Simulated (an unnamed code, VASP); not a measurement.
Given: the input of a run of VASP 6.6.1 on GaAs.

The input INCAR:

```
SYSTEM = GaAs
ALGO = Normal ; EDIFF = 1E-7
ENCUT = 520 ; GGA = PE
ISIF = 2 ; ISMEAR = -1
LASPH = .True. ; LCHARG = .False.
LREAL = .False. ; LWAVE = .False.
NBANDS = 16 ; NELM = 60
PREC = Accurate ; SIGMA = 0.05
```

Contents of KPOINTS:

```
k-points
0
Gamma
  10 5 9
  0 0 0
```

POSCAR

```
GaAs
1.0
    2.6204545547      0.0000000000      0.0000000000
    0.0000000000      5.1619074490      0.0000000000
    0.0000000000      0.0000000000      2.7644899574
As Ga
1 1
Direct
    0.0000000000      0.0000000000      0.0006130000
    0.0000000000      0.5000000000      0.6493870000
```

Potentials or basis: VASP PAW PBE potentials, release 64 (As, Ga_d).

Command:

```console
$ cat potpaw_PBE.64/As/POTCAR potpaw_PBE.64/Ga_d/POTCAR > POTCAR
$ mpirun -np 1 vasp_std > vasp.out
```

**Question.** Set up the same calculation for the unnamed code. Potentials there: unnamed-code PAW.

**Answer.** As run (the cutoff follows the program's own potentials):

input.yaml

```yaml
crystal:
  lattice:
    - [2.6204545547, 0.0, 0.0]
    - [0.0, 5.161907449, 0.0]
    - [0.0, 0.0, 2.7644899574]
  atoms:
    - { symbol: As, position: [0.0, 0.0, 0.000613] }
    - { symbol: Ga, position: [0.0, 0.5, 0.649387] }
hamiltonian:
  xc: pbe
  pseudopotentials: { kind: paw }
kpoints:
  mp_grid: { grid: [10, 5, 9] }
scf:
  occupations: { method: fermi_dirac, width: 0.05 }
output:
  forces: true
  stress: true
  eigenvalues: true
```

Potentials or basis: unnamed-code PAW.

Launch:

```bash
$ dft run input.yaml --threads 2 --pin off --max-ram 5120MiB --backend cpu --events-out ev --progress --plain --runs-dir out
```

Both were run:

|  | VASP | unnamed code | unnamed code less VASP |
| --- | --- | --- | --- |
| gap on the k mesh at the Fermi level (eV) | none | none | - |
| pressure (GPa) | 4.5 | 4.3 | -0.19 |
| largest component of the traceless stress (GPa) | 1.43 | 1.48 | +0.051 |
| rms of the force components (eV/Å) | 0.019 | 0.020 | +0.0015 |

Atom by atom the forces differ by 0.002 eV/Å (rms over components). A gap of «none» marks a metal or a gap that the smearing closes. The functional is the same, so the differences come from potentials, cutoffs and numerics. The two sets of potentials don't hold the same shells in valence.

Run times:

- unnamed code: 2.5 s of wall time on 2 threads of an Arm Neoverse V2, started by `dft run input.yaml --threads 2 --pin off --max-ram 5120MiB --backend cpu --events-out ev --progress --plain --runs-dir out`.

Each run was timed once on a host shared with other jobs, which can slow it. A time includes anything else that the run computed. The unnamed code was a development build. These times show the scale of the cost.
